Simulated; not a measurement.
Crystal: SiO2 (Cristobalite).

```
CELL_PARAMETERS angstrom
4.98200 0.00000 0.00000
0.00000 4.98200 0.00000
0.00000 0.00000 6.96300
ATOMIC_POSITIONS crystal
Si 0.79897 0.20103 0.75000
Si 0.70103 0.70103 0.50000
Si 0.20103 0.79897 0.25000
Si 0.29897 0.29897 0.00000
O 0.10347 0.23989 0.82187
O 0.26011 0.60347 0.07187
O 0.89653 0.76011 0.32187
O 0.73989 0.39653 0.57187
O 0.60347 0.26011 0.92813
O 0.76011 0.89653 0.67813
O 0.39653 0.73989 0.42813
O 0.23989 0.10347 0.17813
```

```yaml
Program: an electronic-structure code
Task: relaxation of cell and atoms
Functional: RPBE
Potentials_or_basis: built-in PAW
Cutoff: "420 eV (not typed: the program's choice for these potentials)"
k_mesh: 6 × 6 × 4
Occupations: fermi-dirac, width 0.05 eV
Spin: no spin polarisation
```

At the start: volume 14.40 Å³/atom.

Task: How do energy, volume and symmetry change on relaxing?

Result: It ends after 10 steps and the volume is 15.78 Å³/atom (+9.5 %); space group P4_12_12 (No. 92, to 0.05 Å).

The path:
```tsv
step	energy change (eV)	largest force (eV/Å)	volume (Å³)
1	0.0000	0.5452	172.82
2	-0.1728	0.2652	178.00
3	-0.2260	0.0216	183.64
4	-0.2251	0.0051	184.23
5	-0.2234	0.0105	184.95
6	-0.2750	0.0103	184.95
7	-0.2729	0.0043	187.68
8	-0.2701	0.0143	188.79
9	-0.2687	0.0018	189.31
10	-0.2822	0.0018	189.31
```

Final structure:
```
Si O
1.0
     5.13523    0.00000    0.00000
     0.00000    5.13523    0.00000
     0.00000    0.00000    7.17877
Si O
4 8
Direct
  0.79056 0.20944 0.75000
  0.70944 0.70944 0.50000
  0.20944 0.79056 0.25000
  0.29056 0.29056 0.00000
  0.08706 0.24231 0.82878
  0.25769 0.58706 0.07878
  0.91294 0.75769 0.32878
  0.74231 0.41294 0.57878
  0.58706 0.25769 0.92122
  0.75769 0.91294 0.67122
  0.41294 0.74231 0.42122
  0.24231 0.08706 0.17122
```

Caveat: the plane-wave basis is chosen anew once the cell has moved, so the energies of steps on either side of that aren't comparable; the pressure holds a Pulay correction of +0.4 GPa for the finite cutoff; the PAW data sets come from PBE, with cores solved anew for the run's functional, which leaves a small shift of forces and pressure.

The RPBE cell relaxation behind this (12 atoms in its input) took 73 s of wall time on 4 threads of Arm Neoverse V1, with a peak memory of 0.56 GiB. Launch command: `dft run input.yaml --threads 4 --pin off --max-ram 11264MiB --backend cpu --events-out ev --progress --plain --runs-dir out`. The host was shared with other jobs. The program was a development build.
